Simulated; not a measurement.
## NbAl3: the effect of functional

The system is NbAl3.

```xyz
4
Lattice="-1.9297 1.9297 4.3209 1.9297 -1.9297 4.3209 1.9297 1.9297 -4.3209" Properties=species:S:1:pos:R:3 pbc="T T T"
Nb    0.0000    0.0000    0.0000
Al    1.9297    0.0000    2.1604
Al    0.0000    1.9297    2.1604
Al    0.0000    0.0000    4.3209
```

The cell comes from a database or a generator and needn't be the stable form of this composition.

The cell isn't the ideal one: volume scaled by 1.02.

Alike in all runs:

```yaml
Program: an electronic-structure code
Task: single point
Potentials_or_basis: built-in PAW
k_mesh: 10 × 10 × 10
Occupations: fermi-dirac, width 0.05 eV
Spin: no spin polarisation
```

One run gave: pressure -6.3 GPa. Which functional did it use?
A. LDA
B. r2SCAN
C. PBEsol

A.

```tsv
functional	cutoff	pressure (GPa)
LDA	420 eV (not typed: the program's choice for these potentials)	-6.3
PBEsol	420 eV (not typed: the program's choice for these potentials)	-3.4
r2SCAN	500 eV (not typed: the program's choice for these potentials)	-2.7
```

Caveats: the PAW data sets come from PBE, with cores solved anew for the run's functional, which leaves a small shift of forces and pressure.

Wall-clock times with 4 atoms in the input: PBEsol single point, 6.2 s; LDA single point, 7 s; r2SCAN single point, 17 s. They ran on one thread of Intel Xeon at 2.3 GHz. Each time covers all that its run computed. The hosts were shared, and the program was a development build.
